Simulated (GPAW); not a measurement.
Write an ASE script for GPAW 26.7.0 that does the following.

```yaml
Task: equation of state
Functional: PBE
Potentials_or_basis: GPAW PAW data sets (gpaw-data 1.2.1)
Cutoff: 800 eV
Basis: pw
k_mesh: 8 × 8 × 8
Occupations: fermi-dirac, width 0.05 eV
Spin: no spin polarisation
Maxiter: 150
Eos_scales: "[0.94, 0.96, 0.98, 1.0, 1.02, 1.04, 1.06]"
```

The structure of LuBi lies in LuBi.xyz:

```xyz
2
Lattice="0.0000000000 3.1019669897 3.1019669897 3.1019669897 0.0000000000 3.1019669897 3.1019669897 3.1019669897 0.0000000000" Properties=species:S:1:pos:R:3 pbc="T T T"
Bi     0.0000000000      0.0000000000      0.0000000000
Lu     3.1019669897      3.1019669897      3.1019669897
```

The cell comes from a database or a generator and needn't be the stable form of this composition.

One way to write it, as run:

run.py

```python
from ase.eos import EquationOfState
from ase.io import Trajectory, read
from ase.units import GPa
from gpaw import GPAW, PW

atoms = read('LuBi.xyz')

traj = Trajectory('eos.traj', 'w')
volumes, energies = [], []
for x in [0.94, 0.96, 0.98, 1.0, 1.02, 1.04, 1.06]:
    a = atoms.copy()
    a.set_cell(atoms.cell * x**(1 / 3), scale_atoms=True)
    calc = GPAW(mode=PW(800),
                xc='PBE',
                kpts={'size': (8, 8, 8), 'gamma': True},
                occupations={'name': 'fermi-dirac', 'width': 0.05},
                nbands=35,
                convergence={'density': 1e-05, 'energy': 1e-05},
                maxiter=150,
                txt=f'eos-{x:.2f}.txt')
    a.calc = calc
    energies.append(a.get_potential_energy(force_consistent=True))
    volumes.append(a.get_volume())
    p = -a.get_stress()[:3].mean() / GPa
    calc.write(f'eos-{x:.2f}.gpw')
    traj.write(a)
    print(f'{x:.2f} {volumes[-1]:10.4f} A^3 {energies[-1]:14.6f} eV {p:9.3f} GPa', flush=True)

v0, e0, B = EquationOfState(volumes, energies, eos='birchmurnaghan').fit()
print(f'V0 = {v0:.4f} A^3, E0 = {e0:.6f} eV, B0 = {B / GPa:.2f} GPa')
```

Potentials or basis: GPAW PAW data sets (gpaw-data 1.2.1), pw.

Run with:

```bash
$ OMP_NUM_THREADS=1 python run.py
```

Results of the run:

```yaml
Equilibrium_volume: 30.34 Å³/atom
Bulk_modulus: 55 GPa
Pressure_derivative_of_the_bulk_modulus: 4.2
```

Caveat: one-centre terms of the f shell are cut off.

Run time: 8.2 min on 1 thread of Arm Neoverse V1 (shared host), peak memory 0.5 GiB.
